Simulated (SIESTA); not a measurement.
**TaC under changes of volume**

One of the cells (10.985 Å³/atom); the others are scaled copies at fixed shape and fractional positions:

```
Ta C
1.0
     0.00000    2.22300    2.22300
     2.22300    0.00000    2.22300
     2.22300    2.22300    0.00000
Ta C
1 1
Direct
  0.00000 0.00000 0.00000
  0.50000 0.50000 0.50000
```

```yaml
Program: SIESTA 5.4.2
Functional: LDA
Potentials_or_basis: PseudoDojo 0.4 standard (LDA files)
Basis: DZP (energy shift 0.003 Ry; two zetas on semicore shells)
Grid_cutoff: 800 Ry
Energy_shift: 0.003 Ry
k_mesh: 10 × 10 × 10
Occupations: fermi-dirac, width 0.05 eV
Spin: no spin polarisation
```

```tsv
volume (Å³/atom)	energy over the lowest point (meV/atom)	pressure (GPa)
10.326	?	?
10.546	8.17	9.9
10.766	0.00	2.2
10.985	1.88	-4.8
11.205	12.93	-11.1
11.425	32.11	-16.7
11.645	58.69	-21.9
```

Question: What does the run at 10.326 Å³/atom give?

Answer: Energy over the lowest point 27.53 meV/atom; pressure 18.4 GPa.

Worked out: A Birch-Murnaghan fit of order 3 (a polynomial in V^(-2/3)) to the other rows has its minimum at 10.83 Å³/atom with B0 = V·E''(V) = 352 GPa and B' = 4.2. It gives 27.63 meV/atom at 10.326 Å³/atom, against the run's 27.53, and -dE/dV = 18.6 GPa, against 18.4.

Energies are extrapolated to zero smearing.

Caveats: short orbitals over semicore shells can move pressures by several GPa; the basis of atomic orbitals isn't converged, which shifts pressures, moduli and gaps.

Time and hardware: 7 timed runs behind this (LDA single point; inputs of 2 atoms) took 1.8 to 2.2 min of wall time each (median 1.9 min), on one thread of Intel Xeon Platinum 8259CL (Skylake/Cascade Lake). Launch command of the longest: `siesta < TaC.fdf > TaC.out 2>&1`. The hosts were shared with other jobs, which can slow a run.
